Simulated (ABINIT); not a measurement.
Crystal: BeNi.

```
CELL_PARAMETERS angstrom
2.58700 0.00000 0.00000
0.00000 2.58700 0.00000
0.00000 0.00000 2.58700
ATOMIC_POSITIONS crystal
Ni 0.50000 0.50000 0.50000
Be 0.00000 0.00000 0.00000
```

The cell comes from a database or a generator and needn't be the stable form of this composition.

| Property | Result |
| --- | --- |
| Program | ABINIT 10.8.3 (patched build) |
| Task | relaxation of cell and atoms |
| Functional | LDA |
| Potentials or basis | JTH PAW LDA v2.0 |
| Cutoff | 1116 eV |
| k mesh | 8 × 8 × 8 |
| Occupations | fermi-dirac, width 0.05 eV |
| Spin | collinear spin, ferromagnetic start |
| Starting moments | [1.0, 0.0] μB |

At the start: pressure -6.8 GPa; volume 8.66 Å³/atom.

Question: Where does the relaxation end?

Answer: Over 4 steps the energy falls by 6.4 meV/atom and the volume is 8.37 Å³/atom (-3.4 %); space group Pm-3m (No. 221, to 0.05 Å); moment 0.00 μB per cell.

The path:
```tsv
step	energy change (eV)	largest force (eV/Å)	pressure (GPa)	volume (Å³)
1	0.0000	0.0000	-6.81	17.31
2	-0.0108	0.0000	-2.80	16.96
3	-0.0128	0.0000	0.18	16.72
4	-0.0128	0.0000	0.00	16.73
```

Final structure:
```
Ni Be
1.0
     2.55767    0.00000    0.00000
     0.00000    2.55767    0.00000
     0.00000    0.00000    2.55767
Ni Be
1 1
Direct
  0.50000 0.50000 0.50000
  0.00000 0.00000 0.00000
```

Caveat: small starting moments can end in a higher magnetic state in this program.

A run of the LDA cell relaxation behind this (2 atoms in its input) took 3.1 min of wall time on one thread of Arm Neoverse V2. Command: `abinit run.abi > log 2>&1`. The host was shared, so the time is rough.
